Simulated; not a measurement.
# Ti: substituted relatives, part 2 of 2

What happens to the structure of Ti under Ti → Mn; Ti → Sn? Each swap replaces an element on all its sites; cell and atoms are relaxed again.

DFT PBEsol, scalar-relativistic, plane waves, PAW.

### 8 A loose first relaxation (Sn)

File input.yaml:

```yaml
crystal:
  lattice:
    - [0.0, 1.8415722439, 1.8415722439]
    - [1.8415722439, 0.0, 1.8415722439]
    - [1.8415722439, 1.8415722439, 0.0]
  atoms:
    - { symbol: Sn, position: [0.0, 0.0, 0.0] }
basis:
  ecutwfc: 420
kpoints:
  mp_grid: { grid: [10, 10, 10] }
hamiltonian:
  xc: pbesol
scf:
  occupations: { method: gaussian, width: 0.1 }
output:
  forces: true
  stress: true
  eigenvalues: true
relax:
  adjacent_minimum: "off"
  f_tol: 0.05
  max_steps: 60
  cell: { stress_tol: 0.5 }
```

Command:

```
$ dft run input.yaml --threads 1 --pin off --max-ram 2560MiB --backend cpu --events-out ev --progress --plain --runs-dir out
```

The log of the run:

```text
Warning: RAYON_NUM_THREADS=1 ignored (pool sized by the plan → 1); use --threads N
Engine: dft, x86_64-unknown-linux-gnu
Pseudopotentials: kind: paw
Pseudopotential: Sn, paw, valence charge 14, recommended cutoff 420 eV (normal), Sn.paw
Functional definition: PBEsol
  exchange = pbesol_x
  correlation = pbesol_c
Crystal: 1 atoms, lattice volume = 12.491 Å³
Basis set: ecut = 420 eV, 259 PW (Γ), exchange–correlation on 36×36×36 points (8 copies of the dense FFT grid, shifted against one another)
Bands: 11, of which v1, the nominal top of the filled ones, is band 7 counted from 1 (6 counted from 0)
Symmetry: 48 space group operations
Space group: Fm-3m (ITA 225), of the structure as read, at distance tolerance 2.3e-5 Å
k-points: 47 of 1000
Non-local potential: Sn, projectors of the file, l = 0: 2, l = 1: 2, l = 2: 2, l = 3: 2
PAW form: soft (Blöchl's): semilocal exchange-correlation on the pseudo side does not see the compensation charge
PAW frozen core: Sn, regenerated for the run's functional, and the local potential with it (the file was generated under x = pbe(κ = 0.804, μ = 0.2195149727645171), c = pbe(β = 0.06672455060314922))
PAW one-centre angular grid: Sn, 590 points (default); XC on 64 Gauss nodes
Initial density: superposition of atomic densities (neutral atoms: chi_scale 0, normalization atom), corrected by the library's trained network
Initial wavefunctions: pseudopotential atomic-orbital guess
Functional: x = pbesol(κ = 0.804, μ = 0.12345679012345678), c = pbesol(β = 0.046)
SCF iter   1: F=—  HF=-5944.442472 eV  |F-HF|=—  |Δ(HF+E_count)|=         —  Δρ=2.10e-2  dr2=2.29e-2  ethr=1.77e-3  ⟨swp⟩=5.7  Hψ=3270  notcnv=0
preconditioner: auto → none  [metal: Δε(μ)=0.038 eV  Ē_g=28.359 eV  σ=0.100 eV  W_gap=0.21  n_scr=0 (ndim 8)  ℏωp=39.3 eV  f_vac=0.000  D(μ)=1.55/eV (n_scr^D=14)]
SCF iter   2: F=—  HF=-5944.436474 eV  |F-HF|=—  |Δ(HF+E_count)|=   6.00e-3  Δρ=8.35e-3  dr2=3.12e-3  ethr=1.63e-4  ⟨swp⟩=1.7  Hψ=951  notcnv=0  defer=1
SCF iter   3: F=—  HF=-5944.435846 eV  |F-HF|=—  |Δ(HF+E_count)|=   6.28e-4  Δρ=9.88e-4  dr2=4.71e-5  ethr=2.23e-5  ⟨swp⟩=1.1  Hψ=505  notcnv=0  defer=1
SCF iter   4: F=—  HF=-5944.435842 eV  |F-HF|=—  |Δ(HF+E_count)|=   3.72e-6  Δρ=5.37e-5  dr2=2.75e-7  ethr=3.36e-7  ⟨swp⟩=2.9  Hψ=843  notcnv=0  defer=1
iter 5 did not close the SCF: its close was put off for the readings that it lacked (scf_convergence_deferred on its scf_iter line)
SCF iter   5: F=-5944.435842 eV  HF=-5944.435842 eV  |F-HF|=1.59e-8  |Δ(HF+E_count)|=   1.28e-7  Δρ=1.35e-5  dr2=1.31e-8  ethr=1.97e-9  ⟨swp⟩=2.1  Hψ=844  notcnv=0  defer=1
SCF iter   6: F=-5944.435842 eV  HF=-5944.435842 eV  |F-HF|=7.00e-11  |Δ(HF+E_count)|=   8.29e-9  Δρ=1.19e-6  dr2=8.50e-11  ethr=9.36e-11  ⟨swp⟩=5.0  Hψ=2735  notcnv=0
SCF 1 converged in 6 iterations: F = -5944.435842 eV  dr2 = 8.50e-11
relax step   1: F+E_penalty+E_count = -5944.43584219 eV  Δ(F+E_penalty+E_count) = +0.000e0 eV  max|allowed force component| = 0.000e0 eV/Å  Δτ_max = 0.0000 Å  P = +250.208 GPa  Ω = 12.491 Å³  (6 SCF iters, dr2 threshold 1.00e-7 eV, accepted)
Crystal: 1 atoms, lattice volume = 14.408 Å³
Basis set: ecut = 420 eV, 283 PW (Γ), exchange–correlation on 36×36×36 points (8 copies of the dense FFT grid, shifted against one another)
Initial density: handed on by an earlier stage of this run
Initial wavefunctions: those handed on with the density
iter 1 solved again at ethr=5.82e-5 eV; its pass at ethr=3.10e-3 eV (dr2=8.14e-3 eV) is discarded
SCF iter   1: F=—  HF=-5946.729060 eV  |F-HF|=—  |Δ(HF+E_count)|=         —  Δρ=8.10e-3  dr2=8.37e-3  ethr=5.82e-5  ⟨swp⟩=1.4  Hψ=4625  notcnv=0
preconditioner: auto → none  [metal: Δε(μ)=0.065 eV  Ē_g=27.316 eV  σ=0.100 eV  W_gap=0.35  n_scr=0 (ndim 8)  ℏωp=36.6 eV  f_vac=0.000  D(μ)=1.32/eV (n_scr^D=14)]
SCF iter   2: F=—  HF=-5946.725717 eV  |F-HF|=—  |Δ(HF+E_count)|=   3.34e-3  Δρ=3.49e-3  dr2=1.06e-3  ethr=5.82e-5  ⟨swp⟩=2.2  Hψ=790  notcnv=0
SCF iter   3: F=—  HF=-5946.725230 eV  |F-HF|=—  |Δ(HF+E_count)|=   4.88e-4  Δρ=5.59e-4  dr2=3.71e-5  ethr=7.55e-6  ⟨swp⟩=2.3  Hψ=907  notcnv=0
SCF iter   4: F=—  HF=-5946.725230 eV  |F-HF|=—  |Δ(HF+E_count)|=   1.69e-7  Δρ=4.87e-5  dr2=1.47e-7  ethr=2.65e-7  ⟨swp⟩=2.6  Hψ=792  notcnv=0
SCF iter   5: F=-5946.725231 eV  HF=-5946.725231 eV  |F-HF|=1.37e-10  |Δ(HF+E_count)|=   8.92e-7  Δρ=1.28e-6  dr2=1.63e-10  ethr=7.14e-10  ⟨swp⟩=7.3  Hψ=2721  notcnv=0
SCF 2 converged in 5 iterations: F = -5946.725231 eV  dr2 = 1.63e-10
relax step   2: F+E_penalty+E_count = -5946.72523062 eV  Δ(F+E_penalty+E_count) = -2.289e0 eV  max|allowed force component| = 0.000e0 eV/Å  Δτ_max = 0.0000 Å  P = +144.080 GPa  Ω = 14.408 Å³  energy of the carried Pulay correction = -5.449e-3 eV  (5 SCF iters, dr2 threshold 1.00e-7 eV, accepted)
Crystal: 1 atoms, lattice volume = 16.512 Å³
Basis set: ecut = 420 eV, 331 PW (Γ), exchange–correlation on 36×36×36 points (8 copies of the dense FFT grid, shifted against one another)
iter 1 solved again at ethr=3.85e-5 eV; its pass at ethr=3.10e-3 eV (dr2=5.39e-3 eV) is discarded
SCF iter   1: F=—  HF=-5948.157923 eV  |F-HF|=—  |Δ(HF+E_count)|=         —  Δρ=6.07e-3  dr2=5.72e-3  ethr=3.85e-5  ⟨swp⟩=1.7  Hψ=4448  notcnv=0
preconditioner: auto → none  [metal: Δε(μ)=0.046 eV  Ē_g=26.218 eV  σ=0.100 eV  W_gap=0.24  n_scr=0 (ndim 8)  ℏωp=34.2 eV  f_vac=0.000  D(μ)=1.44/eV (n_scr^D=14)]
SCF iter   2: F=—  HF=-5948.155834 eV  |F-HF|=—  |Δ(HF+E_count)|=   2.09e-3  Δρ=2.69e-3  dr2=7.03e-4  ethr=3.85e-5  ⟨swp⟩=2.1  Hψ=800  notcnv=0
SCF iter   3: F=—  HF=-5948.155572 eV  |F-HF|=—  |Δ(HF+E_count)|=   2.62e-4  Δρ=4.57e-4  dr2=2.73e-5  ethr=5.02e-6  ⟨swp⟩=2.0  Hψ=838  notcnv=0
SCF iter   4: F=—  HF=-5948.155571 eV  |F-HF|=—  |Δ(HF+E_count)|=   1.45e-6  Δρ=3.05e-5  dr2=8.25e-8  ethr=7.14e-10  ⟨swp⟩=5.7  Hψ=3195  notcnv=0
SCF iter   5: F=-5948.155571 eV  HF=-5948.155571 eV  |F-HF|=1.80e-10  |Δ(HF+E_count)|=   4.42e-7  Δρ=9.09e-7  dr2=1.30e-10  ethr=5.89e-10  ⟨swp⟩=5.3  Hψ=2241  notcnv=0
SCF 3 converged in 5 iterations: F = -5948.155571 eV  dr2 = 1.30e-10
relax step   3: F+E_penalty+E_count = -5948.15557146 eV  Δ(F+E_penalty+E_count) = -1.430e0 eV  max|allowed force component| = 0.000e0 eV/Å  Δτ_max = 0.0000 Å  P = +80.986 GPa  Ω = 16.512 Å³  energy of the carried Pulay correction = -1.061e-2 eV  (5 SCF iters, dr2 threshold 1.00e-7 eV, accepted)
[... from here on, the SCF cycles and remarks between the steps are left out ...]
relax step   4: F+E_penalty+E_count = -5949.02548912 eV  Δ(F+E_penalty+E_count) = -8.699e-1 eV  max|allowed force component| = 0.000e0 eV/Å  Δτ_max = 0.0000 Å  P = +41.303 GPa  Ω = 18.874 Å³  energy of the carried Pulay correction = -1.559e-2 eV  (5 SCF iters, dr2 threshold 1.00e-7 eV, accepted)
relax step   5: F+E_penalty+E_count = -5949.45921202 eV  Δ(F+E_penalty+E_count) = -4.337e-1 eV  max|allowed force component| = 0.000e0 eV/Å  Δτ_max = 0.0000 Å  P = +15.164 GPa  Ω = 21.450 Å³  energy of the carried Pulay correction = -2.026e-2 eV  (5 SCF iters, dr2 threshold 1.00e-7 eV, accepted)
relax step   6: F+E_penalty+E_count = -5949.53801197 eV  Δ(F+E_penalty+E_count) = -7.880e-2 eV  max|allowed force component| = 0.000e0 eV/Å  Δτ_max = 0.0000 Å  P = -4.842 GPa  Ω = 24.210 Å³  energy of the carried Pulay correction = -2.457e-2 eV  (5 SCF iters, dr2 threshold 1.00e-7 eV, accepted)
relax step   7: F+E_penalty+E_count = -5949.54993041 eV  Δ(F+E_penalty+E_count) = -1.192e-2 eV  max|allowed force component| = 0.000e0 eV/Å  Δτ_max = 0.0000 Å  P = +0.115 GPa  Ω = 23.479 Å³  energy of the carried Pulay correction = -2.349e-2 eV  (4 SCF iters, dr2 threshold 1.00e-7 eV, accepted)
relax step   8: F+E_penalty+E_count = -5949.68186073 eV  Δ(F+E_penalty+E_count) = -1.319e-1 eV  max|allowed force component| = 0.000e0 eV/Å  Δτ_max = 0.0000 Å  P = +8.652 GPa  Ω = 23.479 Å³  stress off target by 8.65e0 GPa  SCF on the basis re-selected at this cell (its energy is not comparable with the rows above)  (6 SCF iters)
relax step   9: F+E_penalty+E_count = -5949.73147154 eV  Δ(F+E_penalty+E_count) = -4.961e-2 eV  max|allowed force component| = 0.000e0 eV/Å  Δτ_max = 0.0000 Å  P = +4.285 GPa  Ω = 24.739 Å³  energy of the carried Pulay correction = -3.838e-4 eV  (4 SCF iters, dr2 threshold 1.00e-7 eV, accepted)
relax step  10: F+E_penalty+E_count = -5949.75262272 eV  Δ(F+E_penalty+E_count) = -2.115e-2 eV  max|allowed force component| = 0.000e0 eV/Å  Δτ_max = 0.0000 Å  P = +0.702 GPa  Ω = 26.188 Å³  energy of the carried Pulay correction = -8.401e-4 eV  (4 SCF iters, dr2 threshold 1.00e-7 eV, accepted)
relax step  11: F+E_penalty+E_count = -5949.75317344 eV  Δ(F+E_penalty+E_count) = -5.507e-4 eV  max|allowed force component| = 0.000e0 eV/Å  Δτ_max = 0.0000 Å  P = -0.198 GPa  Ω = 26.645 Å³  energy of the carried Pulay correction = -9.871e-4 eV  (4 SCF iters, dr2 threshold 1.00e-7 eV, accepted)
iter 1 solved again at ethr=1.79e-7 eV; its pass at ethr=3.10e-3 eV (dr2=2.50e-5 eV) is discarded
SCF iter   1: F=—  HF=-5949.753941 eV  |F-HF|=—  |Δ(HF+E_count)|=         —  Δρ=1.28e-4  dr2=7.25e-7  ethr=1.79e-7  ⟨swp⟩=2.6  Hψ=4277  notcnv=0
preconditioner: auto → none  [insulator: Δε(μ)=0.185 eV  Ē_g=23.103 eV  σ=0.100 eV  W_gap=0.61  n_scr=8 (ndim 8)  ℏωp=26.9 eV  f_vac=0.000  D(μ)=1.27/eV (n_scr^D=14)  ε∞_Penn≈2.4]
SCF iter   2: F=—  HF=-5949.753942 eV  |F-HF|=—  |Δ(HF+E_count)|=   9.34e-7  Δρ=5.77e-5  dr2=1.52e-7  ethr=5.18e-9  ⟨swp⟩=2.0  Hψ=818  notcnv=0
SCF iter   3: F=—  HF=-5949.753942 eV  |F-HF|=—  |Δ(HF+E_count)|=   2.09e-7  Δρ=1.44e-5  dr2=8.01e-9  ethr=1.09e-9  ⟨swp⟩=2.0  Hψ=607  notcnv=0
SCF iter   4: F=-5949.753942 eV  HF=-5949.753942 eV  |F-HF|=6.18e-11  |Δ(HF+E_count)|=   1.90e-8  Δρ=1.60e-6  dr2=3.09e-10  ethr=7.14e-12  ⟨swp⟩=4.8  Hψ=1763  notcnv=0
SCF 12 converged in 4 iterations: F = -5949.753942 eV  dr2 = 3.09e-10
relax step  12: F+E_penalty+E_count = -5949.75394209 eV  Δ(F+E_penalty+E_count) = -7.686e-4 eV  max|allowed force component| = 0.000e0 eV/Å  Δτ_max = 0.0000 Å  P = -0.222 GPa  Ω = 26.645 Å³  stress off target by 2.22e-1 GPa  SCF on the basis re-selected at this cell (its energy is not comparable with the rows above)  (4 SCF iters)
basis re-selected at this cell: Δ(F+E_penalty+E_count) = -7.686e-4 eV, ΔP = -0.025 GPa vs the last step (what re-selecting the basis moved, of the pressure what is left beyond the Pulay correction that the steps carried, after the strain that the cell walked since its last selection, with what the two solves' SCF thresholds leave and, on support functions, any second-order correction that the steps lacked; it is no measure of the basis error at this ecutwfc). This SCF's stress stands 2.22e-1 GPa from its target on what of the cell is left free (relax.cell.stress_tol is 5.00e-1 GPa) and its largest allowed force component is 0.00e0 eV/Å (relax.f_tol is 5.00e-2 eV/Å): within both
SCF converged after 4 iterations
Free energy (F): -5949.753942 eV
Harris-Foulkes:  -5949.753942 eV  (|F-HF|=6.18e-11)
Internal energy: -5949.747587 eV  (E = F + TS)
E sigma→0 (E₀):  -5949.750765 eV
Entropy (-TS):   -0.006355 eV (-6.355 meV/atom)
Fermi energy:    11.055889 eV
--- Per-component energies (eV) ---
  E_band       = -78.110221
  E_kinetic    = 186.618598
  E_local      = -811.376751  (includes V_loc(G=0)·N_el)
  E_nonlocal   = -30.930222
  E_hartree    = 513.402686
  E_xc         = -379.905650
  E_vxc        = -97.575020  (∫ρ·V_xc dr)
  E_paw        = -4063.222382  (= ΣΔE_a)
  E_vpaw       = -351.652157  (= ΣTr[D̂ρ^β])
  E_aug_tail   = -0.000000  (compensation charges beyond the density's cutoff)
  E_ewald      = -1364.618706
  E_core_change = 0.284840  (= ΣΔE_core)
  E_smearing   = -0.006355  (= −TS)
  E_closure    = -0.000000  (closes the sum)
  Σ components = -5949.753942   (vs F -5949.753942, Δ=0.00e0)
--- Forces (eV/Å), atoms counted from 1 ---
  atom   1  Sn    -0.00000000    -0.00000000    -0.00000000
  max |Σ_I F_I| component: 2.63e-31 eV/Å
--- Stress (GPa, compression-positive) ---
       -0.222389       0.000000       0.000000
        0.000000      -0.222389       0.000000
        0.000000       0.000000      -0.222389
  P = ⅓ Tr σ = -0.2224 GPa (-2.224 kbar)
--- Band table (eV; the first three rows and the last of 47) ---
  k-point 0: bands = ["-10.4370", "-10.4370", "-10.4370", "-10.3525", "-10.3525", "-0.2489", "18.8998", "18.8998", "18.8998", "21.6756", "22.9921"]
  k-point 1: bands = ["-10.4364", "-10.4285", "-10.4285", "-10.3525", "-10.3525", "-0.0393", "16.8711", "18.5824", "18.5824", "21.0635", "23.5426"]
  k-point 2: bands = ["-10.4356", "-10.4157", "-10.4157", "-10.3431", "-10.3431", "0.5905", "13.6253", "17.9700", "17.9700", "20.7808", "23.8549"]
  k-point 46: bands = ["-10.4382", "-10.4275", "-10.3512", "-10.3151", "-10.2496", "6.4953", "8.5659", "10.0277", "10.9732", "21.2667", "21.6810"]
--- Relaxed structure (10 steps of the walk, 10 accepted, 2 SCFs on fresh bases) ---
  F+E_penalty+E_count = -5949.75394209 eV   max|allowed force component| = 0.000e0 eV/Å   (the final SCF, on the basis selected at the relaxed cell)
  cell:  # Å, volume = 26.6452 Å³
    - [-1.3056947076337704e-34, 2.370624862650731, 2.370624862650731]
    - [2.370624862650731, 3.2801513703808104e-34, 2.370624862650731]
    - [2.370624862650731, 2.370624862650731, 1.8470723619246523e-34]
  atoms:
    - { symbol: Sn, position: [0.0, 0.0, 0.0] }
```

It took 4.3 s on 1 thread of AMD EPYC 9R45 (Zen 5), shared host; peak memory 0.35 GiB.

Step by step:

```csv
step,energy from step 1 (eV/cell),largest force component (eV/Å),pressure (GPa),volume (Å³)
1,0.0000,0.0000,250.21,12.49
2,-2.2894,0.0000,144.08,14.41
3,-3.7197,0.0000,80.99,16.51
4,-4.5896,0.0000,41.30,18.87
5,-5.0234,0.0000,15.16,21.45
6,-5.1022,0.0000,-4.84,24.21
7,-5.1141,0.0000,0.12,23.48
8,-5.2460,0.0000,8.65,23.48
9,-5.2956,0.0000,4.29,24.74
10,-5.3168,0.0000,0.70,26.19
11,-5.3173,0.0000,-0.20,26.65
12,-5.3181,0.0000,-0.22,26.65
```

Step 1 is the start. Steps 8, 12 each repeat the geometry before them on a plane-wave basis chosen anew, so the energy can jump there without any move.

Lengths and angles in the start's conventional setting:

|  | before | after | change |
| --- | --- | --- | --- |
| a (Å) | 3.683 | 4.741 | +28.7 % |
| b (Å) | 3.683 | 4.741 | +28.7 % |
| c (Å) | 3.683 | 4.741 | +28.7 % |
| volume (Å³/atom) | 12.49 | 26.65 | +113.3 % |
| shortest distance (Å) | 2.604 | 3.353 | +28.7 % |
| space group (0.01 Å) | Fm-3m | Fm-3m | same |

The run keeps the 48 symmetry operations of the start, so it could not have lowered the symmetry.

### 9 Full relaxation (Sn)

File input.yaml:

```yaml
crystal:
  lattice:
    - [0.0, 2.3706248627, 2.3706248627]
    - [2.3706248627, 0.0, 2.3706248627]
    - [2.3706248627, 2.3706248627, 0.0]
  atoms:
    - { symbol: Sn, position: [0.0, 0.0, 0.0] }
basis:
  ecutwfc: 420
kpoints:
  mp_grid: { grid: [16, 16, 16] }
hamiltonian:
  xc: pbesol
scf:
  occupations: { method: gaussian, width: 0.1 }
output:
  forces: true
  stress: true
  eigenvalues: true
relax:
  adjacent_minimum: "off"
  f_tol: 0.01
  max_steps: 60
  cell: { stress_tol: 0.1 }
```

Command:

```
$ dft run input.yaml --threads 1 --pin off --max-ram 2560MiB --backend cpu --events-out ev --progress --plain --runs-dir out
```

The log of the run, shortened:

```text
Warning: RAYON_NUM_THREADS=1 ignored (pool sized by the plan → 1); use --threads N
[...]
Pseudopotentials: kind: paw
Pseudopotential: Sn, paw, valence charge 14, recommended cutoff 420 eV (normal), Sn.paw
Functional definition: PBEsol
[...]
Crystal: 1 atoms, lattice volume = 26.645 Å³
Basis set: ecut = 420 eV, 531 PW (Γ), exchange–correlation on 48×48×48 points (8 copies of the dense FFT grid, shifted against one another)
Bands: 11, of which v1, the nominal top of the filled ones, is band 7 counted from 1 (6 counted from 0)
Symmetry: 48 space group operations
Space group: Fm-3m (ITA 225), of the structure as read, at distance tolerance 3.0e-5 Å
k-points: 145 of 4096
[...]
SCF iter   1: F=—  HF=-5949.757668 eV  |F-HF|=—  |Δ(HF+E_count)|=         —  Δρ=2.68e-3  dr2=9.96e-4  ethr=1.77e-3  ⟨swp⟩=4.9  Hψ=9457  notcnv=0
[...]
Fermi energy:    11.172793 eV
[...]
--- Forces (eV/Å), atoms counted from 1 ---
  atom   1  Sn    -0.00000000    -0.00000000     0.00000000
[...]
--- Stress (GPa, compression-positive) ---
        0.057169       0.000000       0.000000
        0.000000       0.057169       0.000000
        0.000000       0.000000       0.057169
  P = ⅓ Tr σ = 0.0572 GPa (0.572 kbar)
--- Band table (eV; the first three rows and the last of 145) ---
  k-point 0: bands = ["-10.3513", "-10.3513", "-10.3513", "-10.2660", "-10.2660", "-0.2042", "19.0347", "19.0347", "19.0347", "21.7699", "23.1156"]
[...]
--- Relaxed structure (2 steps of the walk, 2 accepted, 1 SCFs on fresh bases) ---
  F+E_penalty+E_count = -5949.75665017 eV   max|allowed force component| = 0.000e0 eV/Å   (the final SCF, on the basis selected at the relaxed cell)
  cell:  # Å, volume = 26.4937 Å³
    - [-4.0762976263164716e-34, 2.3661256400483817, 2.3661256400483817]
    - [2.3661256400483817, 5.095372032895584e-35, 2.3661256400483817]
    - [2.3661256400483817, 2.3661256400483817, 2.8024546180925743e-34]
  atoms:
    - { symbol: Sn, position: [0.0, 0.0, 0.0] }
```

Wall time 3.2 s (1 thread of AMD EPYC 9R45 (Zen 5), shared host); peak memory 0.39 GiB.

Relaxation path:

| step | E - E(step 1) (eV/cell) | largest force component (eV/Å) | pressure (GPa) | volume (Å³) |
| --- | --- | --- | --- | --- |
| 1 | 0.0000 | 0.0000 | -0.26 | 26.65 |
| 2 | -0.0001 | 0.0000 | 0.06 | 26.49 |
| 3 | -0.0001 | 0.0000 | 0.06 | 26.49 |

Step 1 is the start. Step 3 repeats the geometry before it on a plane-wave basis chosen anew for that cell, so its energy need not be comparable with the rows above.

Lengths and angles in the start's conventional setting:

|  | before | after | change |
| --- | --- | --- | --- |
| a (Å) | 4.741 | 4.732 | -0.2 % |
| b (Å) | 4.741 | 4.732 | -0.2 % |
| c (Å) | 4.741 | 4.732 | -0.2 % |
| volume (Å³/atom) | 26.65 | 26.49 | -0.6 % |
| shortest distance (Å) | 3.353 | 3.346 | -0.2 % |
| space group (0.01 Å) | Fm-3m | Fm-3m | same |

The run keeps the 48 symmetry operations of the start, so it could not have lowered the symmetry.

### 10 The crystals compared

```tsv
swap	formula	volume (Å³/atom)	a (Å)	b (Å)	c (Å)	gap (eV)	space group
none	Ti	16.68	2.868	2.868	2.868	metal	Fm-3m (225)
Ti → Mn	Mn	10.36	2.447	2.447	2.447	metal	Fm-3m (225)
Ti → Sn	Sn	26.49	3.346	3.346	3.346	metal	Fm-3m (225)
```

Lengths are those of the computed cell.

### 11 Outcome

This closing draws on all 2 parts.

| quantity | value |
| --- | --- |
| Ti → Mn (Mn) | 10.36 Å³/atom, gap none (metal) |
| Ti → Sn (Sn) | 26.49 Å³/atom, gap none (metal) |

In words: The volume per atom runs from -37.9 % (Mn) to +58.8 % (Sn) against the relaxed parent. All of them are metals at this level. Starting moments were lost in some runs.
